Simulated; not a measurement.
## Ti3Nb: band structure with PBEsol

Crystal: Ti3Nb.

```
Nb Ti
1.0
    -1.97757    1.97757    4.49151
     1.97757   -1.97757    4.49151
     1.97757    1.97757   -4.49151
Nb Ti
1 3
Direct
  0.00000 0.00000 0.00000
  0.50000 0.50000 0.00000
  0.25000 0.75000 0.50000
  0.75000 0.25000 0.50000
```

The cell comes from a database or a generator and needn't be the stable form of this composition.

```json
{"Program": "unnamed code", "Task": "band structure", "Functional": "PBEsol", "Potentials or basis": "built-in PAW", "Cutoff": "420 eV (not typed: the program's choice for these potentials)", "k mesh": "9 × 9 × 9", "Occupations": "fermi-dirac, width 0.05 eV", "Spin": "no spin polarisation", "Path": "[[\"G\", \"X\", \"Y\", \"S\", \"G\", \"Z\", \"S1\", \"N\", \"P\", \"Y1\", \"Z\"], [\"X\", \"P\"]]", "Points for each segment of the path": "14"}
```

```json
{
  "Pressure": "-5.0 GPa",
  "Band gap on the k mesh": "none (metal or under the smearing width)"
}
```

Stress tensor (GPa, compression positive):
```
-4.90  0.00  0.00
 0.00 -4.90  0.00
 0.00  0.00 -5.31
```

Levels at the corners of the path, in eV from the Fermi level:
| point | band 21 | band 22 | band 23 | band 24 | band 25 | band 26 | band 27 | band 28 | band 29 | band 30 |
| --- | --- | --- | --- | --- | --- | --- | --- | --- | --- | --- |
| Γ | -1.77 | -0.66 | -0.66 | -0.16 | -0.16 | 0.06 | 1.25 | 1.25 | 1.71 | 1.79 |
| X | -1.25 | -0.68 | -0.44 | -0.02 | 0.02 | 0.20 | 0.82 | 1.11 | 1.21 | 1.27 |
| Y | -1.33 | -0.79 | -0.44 | -0.13 | -0.04 | 0.08 | 0.59 | 0.81 | 1.33 | 1.37 |
| S | -1.31 | -1.16 | -0.53 | -0.30 | -0.07 | -0.01 | 0.60 | 1.48 | 1.85 | 1.88 |
| Γ | -1.77 | -0.66 | -0.66 | -0.16 | -0.16 | 0.06 | 1.25 | 1.25 | 1.71 | 1.79 |
| Z | -2.08 | -2.08 | -1.35 | -0.78 | 0.30 | 0.51 | 2.30 | 2.30 | 2.54 | 2.54 |
| S1 | -1.31 | -1.16 | -0.53 | -0.30 | -0.07 | -0.01 | 0.60 | 1.48 | 1.85 | 1.88 |
| N | -1.10 | -0.82 | -0.73 | -0.43 | -0.27 | 0.11 | 0.73 | 0.86 | 1.81 | 1.82 |
| P | -0.39 | -0.10 | -0.03 | 0.00 | 0.00 | 0.22 | 0.22 | 0.22 | 1.44 | 1.49 |
| Y1 | -1.33 | -0.79 | -0.44 | -0.13 | -0.04 | 0.08 | 0.59 | 0.81 | 1.33 | 1.37 |
| Z | -2.08 | -2.08 | -1.35 | -0.78 | 0.30 | 0.51 | 2.30 | 2.30 | 2.54 | 2.54 |
| X | -1.25 | -0.68 | -0.44 | -0.02 | 0.02 | 0.20 | 0.82 | 1.11 | 1.21 | 1.27 |
| P | -0.39 | -0.10 | -0.03 | 0.00 | 0.00 | 0.22 | 0.22 | 0.22 | 1.44 | 1.49 |

It took 13 s on 2 threads of Arm Neoverse V2, with other jobs on the host, peak memory 0.52 GiB.

Caveat: the PAW data sets come from PBE, with cores solved anew for the run's functional, which leaves a small shift of forces and pressure.
